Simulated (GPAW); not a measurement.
# CuAu3 (Pm-3m) in GPAW: equation of state with r2SCAN

Aim: the equation of state of CuAu3 with r2SCAN.

Everything below comes from runs of GPAW 26.7.0. Logs are shortened: lines on timing, memory, paths and dates and some standing lists are left out, and cuts for length are marked. The log counts tension as positive stress, the text compression.

## 1. The structure

Symmetry: Pm-3m, No. 221, cubic system. The conventional cell has a = 3.980 Å, b = 3.980 Å, c = 3.980 Å, α = 90.00°, β = 90.00°, γ = 90.00°. Au (site symmetry 4/mmm) has 8 Au at 2.81 Å and 4 Cu at 2.81 Å as nearest neighbours. Cu (site symmetry m-3m) is surrounded by 12 Au at 2.81 Å.

## 2. Equation of state, r2SCAN

File run.py:

```python
from ase import Atoms
from ase.eos import EquationOfState
from ase.io import Trajectory
from ase.units import GPa
from gpaw import GPAW, PW

atoms = Atoms(['Au', 'Au', 'Au', 'Cu'],
              cell=[[3.98, 0.0, 0.0],
                    [0.0, 3.98, 0.0],
                    [0.0, 0.0, 3.98]],
              scaled_positions=[[0.5, 0.5, 0.0],
                                [0.5, 0.0, 0.5],
                                [0.0, 0.5, 0.5],
                                [0.0, 0.0, 0.0]],
              pbc=True)

traj = Trajectory('eos.traj', 'w')
volumes, energies = [], []
for x in [0.94, 0.96, 0.98, 1.0, 1.02, 1.04, 1.06]:
    a = atoms.copy()
    a.set_cell(atoms.cell * x**(1 / 3), scale_atoms=True)
    calc = GPAW(mode=PW(600),
                xc='MGGA_X_R2SCAN+MGGA_C_R2SCAN',
                kpts={'size': (7, 7, 7), 'gamma': True},
                occupations={'name': 'fermi-dirac', 'width': 0.05},
                nbands=42,
                convergence={'density': 1e-05, 'energy': 1e-05},
                maxiter=150,
                txt=f'eos-{x:.2f}.txt')
    a.calc = calc
    energies.append(a.get_potential_energy(force_consistent=True))
    volumes.append(a.get_volume())
    p = -a.get_stress()[:3].mean() / GPa
    calc.write(f'eos-{x:.2f}.gpw')
    traj.write(a)
    print(f'{x:.2f} {volumes[-1]:10.4f} A^3 {energies[-1]:14.6f} eV {p:9.3f} GPa', flush=True)

v0, e0, B = EquationOfState(volumes, energies, eos='birchmurnaghan').fit()
print(f'V0 = {v0:.4f} A^3, E0 = {e0:.6f} eV, B0 = {B / GPa:.2f} GPa')
```

Potentials or basis: GPAW PAW data sets (gpaw-data 1.2.1), pw.

The run is started by

```sh
OMP_NUM_THREADS=1 python run.py
```

Log:

```text
__  _  _
 | _ |_)|_||  |
 |__||  | ||/\| - 26.7.0

Input parameters:
  mode=PW(ecut=600.0),
  convergence={'density': 1e-05, 'energy': 1e-05},
  kpts=MonkhorstPack(size=(7, 7, 7), gamma=True),
  maxiter=150,
  nbands=42,
  occupations=Occupations(name='fermi-dirac', width=0.05),
  xc=XC(name='MGGA_X_R2SCAN+MGGA_C_R2SCAN')

Diagonalizing LCAO Hamiltonian
Converting LCAO to pw mode
   .---------.
  /|         |
 * |         |
 |Au         |
 | |         |
 | .--Au-----.
 |/    Au   /
 Cu--------*

Atoms  # Å, Bohr magnetons
|   | symbol |        x |        y |        z |    initial magnetic moments |
|---|--------|----------|----------|----------|-----------------------------|
| 0 |     Au | 1.949376 | 1.949376 | 0.000000 | ( 0.0000,  0.0000,  0.0000) |
| 1 |     Au | 1.949376 | 0.000000 | 1.949376 | ( 0.0000,  0.0000,  0.0000) |
| 2 |     Au | 0.000000 | 1.949376 | 1.949376 | ( 0.0000,  0.0000,  0.0000) |
| 3 |     Cu | 0.000000 | 0.000000 | 0.000000 | ( 0.0000,  0.0000,  0.0000) |

Unit cell  # Å
| periodic |        x |        y |        z |  lengths |    angles |
|----------|----------|----------|----------|----------|-----------|
|      yes | 3.898753 | 0.000000 | 0.000000 | 3.898753 | 90.000000 |
|      yes | 0.000000 | 3.898753 | 0.000000 | 3.898753 | 90.000000 |
|      yes | 0.000000 | 0.000000 | 3.898753 | 3.898753 | 90.000000 |

Number of symmetries: 48
Symmetry operations  # r_c * U_cc + t_c -> r_c
|    | kind |            matrix            |
|----|------|------------------------------|
|  0 |  E   |  1, 0, 0,  0, 1, 0,  0, 0, 1 |
|  1 |  σ   |  1, 0, 0,  0, 1, 0,  0, 0,-1 |
|  2 |  σ   |  1, 0, 0,  0, 0, 1,  0, 1, 0 |
|  3 |  C4  |  1, 0, 0,  0, 0, 1,  0,-1, 0 |
|  4 |  C4  |  1, 0, 0,  0, 0,-1,  0, 1, 0 |
|  5 |  σ   |  1, 0, 0,  0, 0,-1,  0,-1, 0 |
|  6 |  σ   |  1, 0, 0,  0,-1, 0,  0, 0, 1 |
|  7 |  C2  |  1, 0, 0,  0,-1, 0,  0, 0,-1 |
|  8 |  σ   |  0, 1, 0,  1, 0, 0,  0, 0, 1 |
|  9 |  C2  |  0, 1, 0,  1, 0, 0,  0, 0,-1 |
| 10 |  C3  |  0, 1, 0,  0, 0, 1,  1, 0, 0 |
| 11 |  S6  |  0, 1, 0,  0, 0, 1, -1, 0, 0 |
| 12 |  S6  |  0, 1, 0,  0, 0,-1,  1, 0, 0 |
| 13 |  C3  |  0, 1, 0,  0, 0,-1, -1, 0, 0 |
| 14 |  C4  |  0, 1, 0, -1, 0, 0,  0, 0, 1 |
| 15 |  S4  |  0, 1, 0, -1, 0, 0,  0, 0,-1 |
| 16 |  C3  |  0, 0, 1,  1, 0, 0,  0, 1, 0 |
| 17 |  S6  |  0, 0, 1,  1, 0, 0,  0,-1, 0 |
| 18 |  σ   |  0, 0, 1,  0, 1, 0,  1, 0, 0 |
| 19 |  C4  |  0, 0, 1,  0, 1, 0, -1, 0, 0 |
| 20 |  C2  |  0, 0, 1,  0,-1, 0,  1, 0, 0 |
| 21 |  S4  |  0, 0, 1,  0,-1, 0, -1, 0, 0 |
| 22 |  S6  |  0, 0, 1, -1, 0, 0,  0, 1, 0 |
| 23 |  C3  |  0, 0, 1, -1, 0, 0,  0,-1, 0 |
| 24 |  S6  |  0, 0,-1,  1, 0, 0,  0, 1, 0 |
| 25 |  C3  |  0, 0,-1,  1, 0, 0,  0,-1, 0 |
| 26 |  C4  |  0, 0,-1,  0, 1, 0,  1, 0, 0 |
| 27 |  σ   |  0, 0,-1,  0, 1, 0, -1, 0, 0 |
| 28 |  S4  |  0, 0,-1,  0,-1, 0,  1, 0, 0 |
| 29 |  C2  |  0, 0,-1,  0,-1, 0, -1, 0, 0 |
| 30 |  C3  |  0, 0,-1, -1, 0, 0,  0, 1, 0 |
| 31 |  S6  |  0, 0,-1, -1, 0, 0,  0,-1, 0 |
| 32 |  C4  |  0,-1, 0,  1, 0, 0,  0, 0, 1 |
| 33 |  S4  |  0,-1, 0,  1, 0, 0,  0, 0,-1 |
| 34 |  S6  |  0,-1, 0,  0, 0, 1,  1, 0, 0 |
| 35 |  C3  |  0,-1, 0,  0, 0, 1, -1, 0, 0 |
| 36 |  C3  |  0,-1, 0,  0, 0,-1,  1, 0, 0 |
| 37 |  S6  |  0,-1, 0,  0, 0,-1, -1, 0, 0 |
| 38 |  σ   |  0,-1, 0, -1, 0, 0,  0, 0, 1 |
| 39 |  C2  |  0,-1, 0, -1, 0, 0,  0, 0,-1 |
| 40 |  σ   | -1, 0, 0,  0, 1, 0,  0, 0, 1 |
| 41 |  C2  | -1, 0, 0,  0, 1, 0,  0, 0,-1 |
[... 59 lines left out ...]
    charge:  0.0  # [|e|]
    compensation charges:
      type: gauss
      rc: 0.42  # [Å]
      lmax: 2
    cutoffs:
      filter: 2.33  # [Å]
      core: 2.81  # [Å]
    projectors
    | kind |    occ | energy [eV] | rcut [Å] |
    |------|--------|-------------|----------|
    |   6s |  1.000 |      -5.728 |    1.323 |
    |   6p |  0.000 |      -0.775 |    1.323 |
    |   5d | 10.000 |      -6.891 |    1.323 |
    |    s |        |      21.484 |    1.323 |
    |    p |        |      26.436 |    1.323 |
    |    d |        |      20.321 |    1.323 |

    Using partial waves for Au as LCAO basis

  Cu:
    name:    Copper
    Z:       29.0
    valence: 11
    core:    18
    charge:  0.0  # [|e|]
    compensation charges:
      type: gauss
      rc: 0.33  # [Å]
      lmax: 2
    cutoffs:
      filter: 2.06  # [Å]
      core: 2.43  # [Å]
    projectors
    | kind |    occ | energy [eV] | rcut [Å] |
    |------|--------|-------------|----------|
    |   4s |  1.000 |      -4.609 |    1.164 |
    |   4p |  0.000 |      -0.698 |    1.164 |
    |   3d | 10.000 |      -5.039 |    1.058 |
    |    s |        |      22.603 |    1.164 |
    |    p |        |      26.513 |    1.164 |
    |    d |        |      22.172 |    1.058 |

    Using partial waves for Cu as LCAO basis

Reference energy: -1594816.265169  # eV

eigensolver:
  PPCG
  Converge bands: occupied
  niter=2

density mixing:
  MSR1-Mixer
  Pratt-step length: 0.05
  Maximum mixing coefficient: 0.75
  Old densities: 10
  SVD Regularization: 0.005
  Good broyden scale: 1.0
  Trust region scale: 1.0
  Backstep threshold: 4.0
  History deletion threshold: 6.0
  Fourier metric: weight=20.0, sigma=0.015

occupation numbers:
  Fermi-Dirac:
    width: 0.0500  # eV

poisson solver:
  ecut: 4800.0  # eV

xc functional:
  name: MGGA_X_R2SCAN+MGGA_C_R2SCAN with 2 nearest neighbor stencil

convergence criteria:
[... 6 lines left out ...]
|iter     | |      energy | eigst |  dens |
|---------|-|-------------|-------|-------|
|iter:   1| |  -70.498203 | +0.12 |       |
|iter:   2| |  -67.631379 | -1.27 | -1.12 |
|iter:   3| |  -67.363655 | -2.57 | -1.24 |
|iter:   4| |  -67.226220 | -2.61 | -1.43 |
|iter:   5| |  -67.204216 | -2.59 | -1.71 |
|iter:   6| |  -67.207725 | -3.54 | -2.29 |
|iter:   7| |  -67.209537 | -3.37 | -2.46 |
|iter:   8| |  -67.209066 | -5.06 | -2.92 |
|iter:   9| |  -67.208999 | -5.86 | -3.73 |
|iter:  10| |  -67.208989c| -6.74 | -3.95 |
|iter:  11| |  -67.208989c| -8.09c| -4.53 |
|iter:  12| |  -67.208990c| -8.55c| -4.84 |
|iter:  13| |  -67.208990c| -9.33c| -5.73c|

Converged in 13 steps
Energy contributions relative to reference atoms: (reference = -1594816.265169)

Energy contributions:
  Kinetic:          50.496240
  Coulomb:         -48.692080
  Zero:              0.529180
  External:          0.000000
  Xc:              -69.536767
  Entropy:          -0.011124
  Spinorbit:         0.000000
  ----------------------------
  Free energy:     -67.214552
  Extrapolated:    -67.208990

dipole moment: (-21.624949, -21.624949, -21.624949)  # |e|*Ang

Fermi level: 10.606
Eigenvalues  # (at kpt = [0.000, 0.000, 0.000])
| band index |      eig [eV] | occ [0-2] |
|------------|---------------|-----------|
|          0 |        -0.254 |     2.000 |
|        ... |               |           |
|         13 |         8.706 |     2.000 |
|         14 |         8.706 |     2.000 |
|         15 |         8.903 |     2.000 |
|         16 |         8.903 |     2.000 |
|         17 |         8.903 |     2.000 |
|         18 |         8.965 |     2.000 |
[... 8 lines left out ...]
|         27 |        21.497 |     0.000 |
|         28 |        21.497 |     0.000 |
|        ... |               |           |
|         41 |        32.677 |     0.000 |

No gap
No difference between direct/indirect transitions

Stress tensor  # eV/Ang^3
|         x |         y |         z |
|-----------|-----------|-----------|
| -0.128793 |  0.000000 |  0.000000 |
|  0.000000 | -0.128793 |  0.000000 |
|  0.000000 |  0.000000 | -0.128793 |

# Writing to eos-0.94.gpw (mode='')
```

eos-0.96.txt:

```text
SCF iterations
|iter     | |      energy | eigst |  dens |
|---------|-|-------------|-------|-------|
|iter:   1| |  -70.759051 | +0.09 |       |
|iter:   2| |  -67.758621 | -1.27 | -1.12 |
|iter:   3| |  -67.503380 | -2.60 | -1.25 |
|iter:   4| |  -67.363329 | -2.60 | -1.42 |
|iter:   5| |  -67.344125 | -2.59 | -1.71 |
[... 46 lines left out ...]
|         27 |        21.054 |     0.000 |
|         28 |        21.054 |     0.000 |
|        ... |               |           |
|         41 |        32.116 |     0.000 |

No gap
No difference between direct/indirect transitions

Stress tensor  # eV/Ang^3
|         x |         y |         z |
|-----------|-----------|-----------|
| -0.095288 |  0.000000 |  0.000000 |
|  0.000000 | -0.095288 |  0.000000 |
|  0.000000 |  0.000000 | -0.095288 |

# Writing to eos-0.96.gpw (mode='')
```

Run time: 12 min. Hardware: 1 thread of Arm Neoverse V2, shared host; peak memory 1.2 GiB.

What came out:

```
Equilibrium volume : 16.37 Å³/atom (rough: see the caveat)
Bulk modulus       : 152 GPa (rough)
```

Energy against volume, from the lowest point:
```tsv
volume (Å³/atom)	energy (meV/atom)
14.816	89.51
15.131	54.12
15.446	28.64
15.761	11.85
16.076	2.64
16.392	0.00
16.707	3.03
```

Caveat: with these Cu and Au data sets, volumes or pressures lay over 1.5 % or 2 GPa off other programs in two to four cells of ten; the PAW data sets were made with another functional, which shifts forces and pressure a little. The run has no spin-orbit coupling, so splittings on Au are missing.

## 3. For comparison

An earlier run on the cell as given: functional PBE; potentials or basis GPAW PAW data sets (gpaw-data 1.2.1); cutoff 600 eV; basis pw; k mesh 7 × 7 × 7; occupations fermi-dirac, width 0.05 eV; no spin polarisation.

- Pressure: 10.1 GPa
- Band gap on the k mesh: none (metal or under the smearing width)
